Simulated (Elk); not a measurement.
An Elk run on Tc with settings drawn from a wide range, so not all are converged; totals and levels move with the basis, and no second program has checked them. Theory: Elk 11.2.3 with local patches, DFT, AM05, all-electron APW+lo, Dirac cores, scalar-relativistic bands. Elk's input is in atomic units.

Command: `OMP_NUM_THREADS=1 elk` The run took 7.9 s on 1 thread of Intel(R) Xeon(R) 6975P-C (Granite Rapids), on a shared host, peak memory 0.06 GiB.

```
tasks
  0
  110
  115
  195

xctype
  30

rgkmax
  7.5

gmaxvr
  16

lmaxapw
  9

lmaxo
  8

lmaxi
  4

nrmtscf
  1

nempty
  8

epspot
  1e-07

epsengy
  0.0001

maxscl
  60

swidth
  0.004

stype
  1

lradstp
  4

mixtype
  3

hmaxvr
  4

nxlo
  2

tforce
  .false.

sppath
  './'

avec
  0.00000000000 3.68496594302 3.68496594302
  3.68496594302 0.00000000000 3.68496594302
  3.68496594302 3.68496594302 0.00000000000

atoms
  1
  'Tc.in'
  1
  0.000000000000 0.000000000000 0.000000000000   0.000 0.000 0.000

ngridk
  14 14 14
```

Muffin-tin radii in the species files: Tc 2.28 bohr.

The cell comes from COD entry 1534910, which wasn't checked; take it as a given geometry.

Task: What does the run give?

Result: It converged; total energy -4282.5461 Ha, charge error 0.0004 e; sphere charges Tc 40.70 e; gap none; Tc core levels 1s 20825.7, 2s 2965.8, 2p1/2 2735.4, 2p3/2 2617.4, 3s 510.8, 3p1/2 422.2, 3p3/2 402.5, 3d3/2 245.6, 3d5/2 241.8 eV below the Fermi level; 15 SCF iterations.
